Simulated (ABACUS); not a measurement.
# NaFeO2 (R-3m) in ABACUS: reference runs

How does NaFeO2 come out in PBEsol? The cell is run as given.

All numbers are computed with ABACUS 3.10.1; they aren't measurements. Logs are shortened: lines on timing, memory, paths and dates and some standing lists are left out, and cuts for length are marked.

## (1) Starting point

Symmetry: R-3m, No. 166, trigonal system. Conventional cell: a = 3.018 Å, b = 3.018 Å, c = 16.011 Å, α = 90.00°, β = 90.00°, γ = 120.00°. Fe (site symmetry -3m) is surrounded by 6 O at 2.06 Å. Around Na (site symmetry -3m) lie 6 O at 2.35 Å. O (site symmetry 3m) is surrounded by 3 Fe at 2.06 Å and 3 Na at 2.35 Å.

The cell is a database's computed one.

## (2) Single point, PBEsol, collinear spin, ferromagnetic start

Contents of INPUT:

```
INPUT_PARAMETERS
suffix              NaFeO2
calculation         scf
basis_type          pw
pseudo_dir          ./
symmetry            1
dft_functional      pbesol
ecutwfc             90
pseudo_rcut         7
nspin               2
nbands              25
ks_solver           dav
smearing_method     fd
smearing_sigma      0.00367493
scf_thr             1e-08
scf_nmax            100
mixing_type         broyden
mixing_beta         0.4
cal_force           1
cal_stress          1
kpar                4
```

Contents of STRU:

```
ATOMIC_SPECIES
Fe 55.8450 Fe.upf
Na 22.9898 Na.upf
O 15.9990 O.upf

LATTICE_CONSTANT
1.8897261246

LATTICE_VECTORS
1.5090029946 0.8712232851 5.3370547170
-1.5090029946 0.8712232851 5.3370547170
0.0000000000 -1.7424465703 5.3370547170

ATOMIC_POSITIONS
Direct

Fe
0.0
1
0.5000000000 0.5000000000 0.5000000000 1 1 1 mag 3

Na
0.0
1
0.0000000000 0.0000000000 0.0000000000 1 1 1 mag 0

O
0.0
2
0.2348611600 0.2348611600 0.2348611600 1 1 1 mag 0
0.7651388400 0.7651388400 0.7651388400 1 1 1 mag 0
```

Contents of KPT:

```
K_POINTS
0
Gamma
10 10 10 0 0 0
```

Potentials or basis: PseudoDojo NC SR 0.4.1 PBEsol standard, plane waves.

Started as:

```
$ OMP_NUM_THREADS=1 mpirun -np 4 abacus > log
```

running log:

```text
ABACUS v3.10.1

               Atomic-orbital Based Ab-initio Computation at UStc

 ------------------------------------------------------------------------------------

 READING GENERAL INFORMATION
                           global_out_dir = OUT.NaFeO2/
                           global_in_card = INPUT
                               pseudo_dir = ./
                              orbital_dir =
                                    DSIZE = 4
                                    GSIZE = 1

 READING UNITCELL INFORMATION
                                    ntype = 3
                  lattice constant (Bohr) = 1.88973
              lattice constant (Angstrom) = 1

 READING ATOM TYPE 1
                               atom label = Fe
                      L=0, number of zeta = 1
                      L=1, number of zeta = 1
                      L=2, number of zeta = 1
             number of atom for this type = 1
               magnetization of element 1 = 3

 READING ATOM TYPE 2
                               atom label = Na
                      L=0, number of zeta = 1
                      L=1, number of zeta = 1
                      L=2, number of zeta = 1
             number of atom for this type = 1
               magnetization of element 2 = 0

 READING ATOM TYPE 3
                               atom label = O
                      L=0, number of zeta = 1
                      L=1, number of zeta = 1
                      L=2, number of zeta = 1
             number of atom for this type = 2
               magnetization of element 3 = 0

                        TOTAL ATOM NUMBER = 4
DIRECT COORDINATES
    atom                   x                   y                   z     mag                  vx                  vy                  vz
taud_Fe1            0.5000000000        0.5000000000        0.5000000000  3.0000        0.0000000000        0.0000000000        0.0000000000
taud_Na1            0.0000000000        0.0000000000        0.0000000000  0.0000        0.0000000000        0.0000000000        0.0000000000
taud_O1            0.2348611600        0.2348611600        0.2348611600  0.0000        0.0000000000        0.0000000000        0.0000000000
taud_O2            0.7651388400        0.7651388400        0.7651388400  0.0000        0.0000000000        0.0000000000        0.0000000000

                          Volume (Bohr^3) = 284.099
                             Volume (A^3) = 42.099

 Lattice vectors: (Cartesian coordinate: in unit of a_0)
               +1.509           +0.871223            +5.33705
               -1.509           +0.871223            +5.33705
                   +0            -1.74245            +5.33705
 Reciprocal vectors: (Cartesian coordinate: in unit of 2 pi/a_0)
            +0.331345           +0.191302          +0.0624564
            -0.331345           +0.191302          +0.0624564
                   +0           -0.382604          +0.0624564
 The esolver type has been set to : ksdft_pw

                PAO radial cut off (Bohr) = 7

 Read in pseudopotential file is Fe.upf
                     pseudopotential type = NC
          exchange-correlation functional = PBESOL
                 nonlocal core correction = 1
                        valence electrons = 16
                                     lmax = 2
                           number of zeta = 4
                     number of projectors = 6
                           L of projector = 0
[... 5 lines left out ...]
                PAO radial cut off (Bohr) = 7

 Read in pseudopotential file is Na.upf
                     pseudopotential type = NC
          exchange-correlation functional = PBESOL
                 nonlocal core correction = 0
                        valence electrons = 9
                                     lmax = 1
                           number of zeta = 3
                     number of projectors = 4
                           L of projector = 0
                           L of projector = 0
                           L of projector = 1
                           L of projector = 1
                PAO radial cut off (Bohr) = 7

 Read in pseudopotential file is O.upf
                     pseudopotential type = NC
          exchange-correlation functional = PBESOL
                 nonlocal core correction = 1
                        valence electrons = 6
                                     lmax = 2
                           number of zeta = 2
                     number of projectors = 5
                           L of projector = 0
                           L of projector = 0
                           L of projector = 1
                           L of projector = 1
                           L of projector = 2
     initial pseudo atomic orbital number = 23
 The readin total magnetization is 3

 SETUP THE ELECTRONS NUMBER
            electron number of element Fe = 16
[... 80 lines left out ...]
                                       S4 = 0
                                       S6 = 2
                              POINT GROUP = D_3d
                                       C2 = 3
                                       C3 = 2
                                       C4 = 0
                                       C6 = 0
                                       S1 = 3
                                       S3 = 0
                                       S4 = 0
                                       S6 = 2
               POINT GROUP IN SPACE GROUP = D_3d

 SETUP K-POINTS
                                    nspin = 2
                   Input type of k points = Monkhorst-Pack(Gamma)
                                   nkstot = 1000
                       right hand lattice = 1
(for reciprocal lattice: )
                             BRAVAIS TYPE = 7
                     BRAVAIS LATTICE NAME = 07. Rhombohedral (Trigonal) cell
                                    ibrav = 7
                       right hand lattice = 1
(for k-lattice: )
                             BRAVAIS TYPE = 7
                     BRAVAIS LATTICE NAME = 07. Rhombohedral (Trigonal) cell
                                    ibrav = 7
                       right hand lattice = 1
                        ROTATION MATRICES = 12
                               nkstot_ibz = 116
K-POINTS REDUCTION ACCORDING TO SYMMETRY
     IBZ    DIRECT_X    DIRECT_Y    DIRECT_Z  WEIGHT  ibz2bz
       1  0.00000000  0.00000000  0.00000000  0.0010       0
       2  0.10000000  0.00000000  0.00000000  0.0060       1
       3  0.20000000  0.00000000  0.00000000  0.0060       2
       4  0.30000000  0.00000000  0.00000000  0.0060       3
       5  0.40000000  0.00000000  0.00000000  0.0060       4
       6  0.50000000  0.00000000  0.00000000  0.0030       5
[... 22 lines left out ...]
      29  0.50000000  0.40000000  0.00000000  0.0120      45
      30 -0.40000000  0.40000000  0.00000000  0.0060      46
[... 86 further k points ...]

                               nkstot now = 116
[... K-POINTS DIRECT COORDINATES: 116 rows ...]

           k-point number in this process = 29
       minimum distributed K point number = 29
[... stars of the k points ...]
                             nks(nspin=2) = 58
                          nkstot(nspin=2) = 232

[... K-POINTS CARTESIAN COORDINATES: 58 rows ...]

[... K-POINTS DIRECT COORDINATES: 58 rows ...]

 SETUP PLANE WAVES FOR WAVE FUNCTIONS
     energy cutoff for wavefunc (unit:Ry) = 90
              fft grid for wave functions = [ 72, 72, 72 ]
                    number of plane waves = 5199
                         number of sticks = 493

 PARALLEL PW FOR WAVE FUNCTIONS
     PROC   COLUMNS(POT)             PW
        1            493           5199
 --------------- sum -------------------
        1            493           5199

 SETUP NONLOCAL PSEUDOPOTENTIALS IN PLANE WAVE BASIS
 Fe non-local projectors:
 projector 1 L=0
 projector 2 L=0
 projector 3 L=1
 projector 4 L=1
 projector 5 L=2
 projector 6 L=2
 Na non-local projectors:
 projector 1 L=0
 projector 2 L=0
 projector 3 L=1
 projector 4 L=1
 O non-local projectors:
 projector 1 L=0
 projector 2 L=0
 projector 3 L=1
 projector 4 L=1
 projector 5 L=2
      TOTAL NUMBER OF NONLOCAL PROJECTORS = 52

 Init Non-Local PseudoPotential table :
 Init Non-Local-Pseudopotential done.

                                     npwx = 4104

 Make real space PAO into reciprocal space.
       max mesh points in Pseudopotential = 701
     dq(describe PAO in reciprocal space) = 0.01
                                    max q = 1143

 number of pseudo atomic orbitals for Fe is 4
WARNING: norm of atomic wavefunction # 3 of atomic type Fe is 0.999977, renormalized
WARNING: norm of atomic wavefunction # 4 of atomic type Fe is 0.996725, renormalized

 number of pseudo atomic orbitals for Na is 3
WARNING: norm of atomic wavefunction # 3 of atomic type Na is 0.965363, renormalized

 number of pseudo atomic orbitals for O is 2
WARNING: norm of atomic wavefunction # 2 of atomic type O is 0.999978, renormalized

 -------------------------------------------
 SELF-CONSISTENT
 -------------------------------------------

                                 init_chg = atomic

 PW ALGORITHM --------------- ION=   1  ELEC=   1--------------------------------

          total magnetism (Bohr mag/cell) = 4.77524
       absolute magnetism (Bohr mag/cell) = 4.77524
                        nelec for spin up = 20.8876
                      nelec for spin down = 16.1124
[... 177 lines left out ...]
 Density error is 9.98610341394e-10
                          Error Threshold = 4.59293802632e-11
----------------------------------------------------------
     Energy           Rydberg                 eV
----------------------------------------------------------
 E_KohnSham     -407.7280313714      -5547.4244609744
 E_KS(sigma->0) -407.7276697521      -5547.4195408902
 E_Harris       -407.7278895320      -5547.4225311502
 E_band         -38.3677760382       -522.0203737077
 E_one_elec     -223.1087934264      -3035.5508645046
 E_Hartree      128.3219501969       1745.9097011501
 E_xc           -65.3603936056       -889.2737765593
 E_Ewald        -247.5800712975      -3368.4996808922
 E_entropy(-TS) -0.0007232388        -0.0098401684
 E_descf        0.0000000000         0.0000000000
 E_exx          0.0000000000         0.0000000000
 E_Fermi        0.6905905761         9.3959668194
----------------------------------------------------------

 charge density convergence is achieved
 final etot is -5547.424461 eV
 EFERMI = 9.3959668194 eV

 STATE ENERGY(eV) AND OCCUPATIONS    NSPIN == 2
SPIN UP :
 1/29 kpoint (Cartesian) = 0.0000 0.0000 0.0000 (4099 pws)
       1       -80.9697     0.00100000
       2       -47.2364     0.00100000
       3       -47.2015     0.00100000
       4       -47.2015     0.00100000
       5       -40.8464     0.00100000
       6       -13.0468     0.00100000
[... 152 lines left out ...]
      24        18.6490    1.27708e-83
      25        19.6890        0.00000

[... levels at 52 further k points ...]

------------------------------------------------------------------------------------------
 TOTAL-FORCE (eV/Angstrom)
------------------------------------------------------------------------------------------
                       Fe1         0.0000000000         0.0000000000         0.0000000000
                       Na1         0.0000000000         0.0000000000         0.0000000000
                        O1         0.0000000000         0.0000000000        -0.0924185621
                        O2         0.0000000000         0.0000000000         0.0924185621
------------------------------------------------------------------------------------------

----------------------------------------------------------------
 TOTAL-STRESS (KBAR)
----------------------------------------------------------------
        -8.0280712561         0.0000000000         0.0000000000
         0.0000000000        -8.0280712562        -0.0000000001
         0.0000000000        -0.0000000001         2.2471500192
----------------------------------------------------------------
 TOTAL-PRESSURE: -4.602997 KBAR

 --------------------------------------------
 !FINAL_ETOT_IS -5547.4244609743645924 eV
 --------------------------------------------
```

Run time: 15 min. Hardware: 4 MPI ranks of Intel Xeon Platinum 8259CL at 2.50GHz (Skylake/Cascade Lake), shared host; peak memory 1.2 GiB.

Results:

```yaml
Free_energy: -5547.4245 eV
Pressure: -0.5 GPa
Largest_force: 0.092 eV/Å
Band_gap_on_the_k_mesh: none (metal or under the smearing width)
Net_moment: 4.92 μB per cell
Absolute_moment: 4.92 μB per cell
```

Forces in eV/Å, atoms in the order of the input:
```
Fe   0.000  0.000  0.000
Na   0.000  0.000  0.000
O    0.000  0.000 -0.092
O    0.000  0.000  0.092
```

Stress tensor (GPa, compression positive):
```
-0.80  0.00  0.00
 0.00 -0.80  0.00
 0.00  0.00  0.22
```

Caveat: a cell with one magnetic atom can't hold antiferromagnetic order, which such compounds often take; semilocal functionals often make such compounds metallic where correlation or magnetic order opens a gap, which also shifts bond lengths. With open d or f shells a metallic result of PBEsol can be an artefact of self-interaction; +U or a hybrid may open a gap.
